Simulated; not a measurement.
A plane-wave DFT run (scalar-relativistic PAW potentials unless the input names others): input and command.

```yaml
crystal:
  lattice:
    - [-3.4548312039, 3.4548312039, 3.0265226962]
    - [3.4548312039, -3.4548312039, 3.0265226962]
    - [3.4548312039, 3.4548312039, -3.0265226962]
  atoms:
    - { symbol: Ti, position: [0.25, 0.25, 0.0] }
    - { symbol: Ti, position: [0.75, 0.75, 0.0] }
    - { symbol: Sb, position: [0.6521949278, 0.1521949278, 0.8043898556] }
    - { symbol: Sb, position: [0.1521949278, 0.3478050722, 0.5] }
    - { symbol: Sb, position: [0.3478050722, 0.8478050722, 0.1956101444] }
    - { symbol: Sb, position: [0.8478050722, 0.6521949278, 0.5] }
basis:
  ecutwfc: 420
  ecutrho_ratio: 1
kpoints:
  mp_grid: { grid: [8, 8, 8] }
hamiltonian:
  xc: pbe
scf:
  occupations: { method: gaussian, width: 0.1 }
  max_iter: 75
output:
  forces: true
  eigenvalues: true
  stress: true
```

```bash
dft run input.yaml --threads 1 --pin off --max-ram 2560MiB --backend cpu --events-out ev --progress --plain --runs-dir out
```

Abridged log:
```
Basis set: ecut = 420 eV, 2807 PW (Γ), exchange–correlation on 60×60×60 points (8 copies of the dense FFT grid, shifted against one another)
Bands: 51, of which v1, the nominal top of the filled ones, is band 42 counted from 1 (41 counted from 0)
Symmetry: 16 space group operations
k-points: 59 of 512
SCF iter   1: F=—  HF=-30940.276306 eV  |F-HF|=—  |Δ(HF+E_count)|=         —  Δρ=3.43e-3  dr2=6.67e-3  ethr=1.77e-3  ⟨swp⟩=7.3  Hψ=13234  notcnv=0
SCF iter   2: F=—  HF=-30940.278447 eV  |F-HF|=—  |Δ(HF+E_count)|=   2.14e-3  Δρ=1.90e-3  dr2=2.65e-3  ethr=7.94e-6  ⟨swp⟩=2.0  Hψ=5927  notcnv=0
SCF iter   3: F=—  HF=-30940.280060 eV  |F-HF|=—  |Δ(HF+E_count)|=   1.61e-3  Δρ=4.66e-4  dr2=2.67e-4  ethr=3.16e-6  ⟨swp⟩=2.0  Hψ=5340  notcnv=0
SCF iter   4: F=—  HF=-30940.280126 eV  |F-HF|=—  |Δ(HF+E_count)|=   6.63e-5  Δρ=9.59e-5  dr2=1.91e-5  ethr=3.18e-7  ⟨swp⟩=2.0  Hψ=3697  notcnv=0
SCF iter   5: F=—  HF=-30940.282475 eV  |F-HF|=—  |Δ(HF+E_count)|=   2.35e-3  Δρ=4.16e-5  dr2=2.63e-6  ethr=2.27e-8  ⟨swp⟩=2.0  Hψ=5380  notcnv=0
SCF iter   6: F=—  HF=-30940.282475 eV  |F-HF|=—  |Δ(HF+E_count)|=   4.72e-7  Δρ=1.10e-5  dr2=1.57e-7  ethr=3.13e-9  ⟨swp⟩=2.0  Hψ=4883  notcnv=0
SCF iter   7: F=-30940.282475 eV  HF=-30940.282475 eV  |F-HF|=1.71e-9  |Δ(HF+E_count)|=   9.67e-8  Δρ=2.52e-6  dr2=8.32e-9  ethr=1.19e-10  ⟨swp⟩=8.8  Hψ=11848  notcnv=0
SCF 1 converged in 7 iterations: F = -30940.282475 eV  dr2 = 8.32e-9
SCF converged after 7 iterations
Free energy (F): -30940.282475 eV
Harris-Foulkes:  -30940.282475 eV  (|F-HF|=1.71e-9)
Internal energy: -30940.274487 eV  (E = F + TS)
E sigma→0 (E₀):  -30940.278481 eV
Entropy (-TS):   -0.007988 eV (-1.331 meV/atom)
Fermi energy:    11.835179 eV
--- Forces (eV/Å), atoms counted from 1 ---
  atom   1  Ti     0.00000000     0.00000000     0.00000000
  atom   2  Ti     0.00000000     0.00000000     0.00000000
  atom   3  Sb     0.04125950     0.04125950     0.00000000
  atom   4  Sb    -0.04125950     0.04125950     0.00000000
  atom   5  Sb    -0.04125950    -0.04125950     0.00000000
  atom   6  Sb     0.04125950    -0.04125950     0.00000000
--- Stress (GPa, compression-positive) ---
       -1.821522       0.000000       0.000000
        0.000000      -1.821522       0.000000
        0.000000       0.000000      -1.836298
  P = ⅓ Tr σ = -1.8264 GPa (-18.264 kbar)
```

Question: What should be changed?

Answer: The fault is a density cutoff too low for products of the waves, which reach up to 4 times the waves' cutoff (basis.ecutrho_ratio: not typed → 1, the first being the value of the sound run). Setting it back cures it. The log, from which this was withheld above, says: «Warning: basis.ecutrho_ratio = 1 (ecutrho = 420 eV) is below the records' recommended 1680 eV» «settings of this run that can trade accuracy for cost: basis.ecutrho_ratio < 4. Do not mix this run's numbers with those of runs without the same settings; the input reference describes each key» The run converged all the same, with an energy at zero smearing 157 meV/atom below the reference's, pressure -1.83 GPa, largest force 0.058 eV/Å, no gap on the mesh, so convergence alone doesn't show that an input is right. A reference run on usual settings, whose relaxation ended at this geometry, converged, and the end of its own relaxation has pressure -6.73 GPa, largest force 0.005 eV/Å, no gap on the mesh (its cell was held, or driven to that pressure on purpose).

The run took 30 s on 1 thread of Arm Neoverse V2, with other jobs on the host, peak memory 0.58 GiB.